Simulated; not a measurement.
The system is Nb2SnC.

```xyz
8
Lattice="3.2832 0.0000 0.0000 -1.6416 2.8433 0.0000 0.0000 0.0000 13.7686" Properties=species:S:1:pos:R:3 pbc="T T T"
Sn    1.6416    0.9478    3.4422
Sn    0.0000    1.8956   10.3265
Nb    1.6416    0.9478   12.6215
Nb    1.6416    0.9478    8.0314
Nb    0.0000    1.8956    5.7372
Nb    0.0000    1.8956    1.1471
C     0.0000    0.0000    6.8843
C     0.0000    0.0000    0.0000
```

The cell comes from a database or a generator and needn't be the stable form of this composition.

- Program: an electronic-structure code
- Task: single point
- Functional: PBEsol
- Potentials or basis: built-in PAW
- Cutoff: 420 eV (not typed: the program's choice for these potentials)
- k mesh: 9 × 9 × 2
- Occupations: fermi-dirac, width 0.05 eV
- Spin: no spin polarisation

On this cell: pressure -6.5 GPa; largest force 0.549 eV/Å; band gap on the k mesh none (metal or under the smearing width).

The same run follows on a disturbed copy (atoms moved at random, drawn with an rms of 0.05 Å):

```
Sn Nb C
1.0
     3.28321    0.00000    0.00000
    -1.64160    2.84334    0.00000
     0.00000    0.00000   13.76861
Sn Nb C
2 4 2
Direct
  0.65412 0.32049 0.24986
  0.31998 0.65756 0.74770
  0.67231 0.33926 0.91650
  0.68123 0.34549 0.58545
  0.34212 0.66827 0.41734
  0.34995 0.67488 0.08764
  0.98801 0.98070 0.49944
  0.99195 0.99694 0.99757
```

What does the disturbed cell give?

The energy (extrapolated to zero smearing) moves by +23.6 meV/atom; pressure -7.0 GPa; largest force 1.610 eV/Å; band gap on the k mesh none (metal or under the smearing width).

Forces in eV/Å, atoms in the order of the input:
```
Sn   0.107  0.119  0.328
Sn   0.133  0.107  0.484
Nb  -0.218 -0.209  0.471
Nb  -0.304 -0.746 -1.005
Nb  -0.302 -0.429  0.371
Nb  -0.482 -0.285 -1.510
C    0.470  1.077  0.238
C    0.596  0.366  0.623
```

Stress tensor (GPa, compression positive):
```
-7.62  0.03 -0.10
 0.03 -7.46 -0.29
-0.10 -0.29 -5.96
```

Caveats: the PAW data sets come from PBE, with cores solved anew for the run's functional, which leaves a small shift of forces and pressure.

Time and hardware: of two timed runs behind this (PBEsol single point; inputs of 8 atoms), the shorter needed 2.8 s of wall time and the longer 14 s, on 4 threads of Arm Neoverse V2. Launch command: `dft run input.yaml --threads 4 --pin off --max-ram 11264MiB --backend cpu --events-out ev --progress --plain --runs-dir out`. The hosts were shared, so the times are rough. The program was a development build.
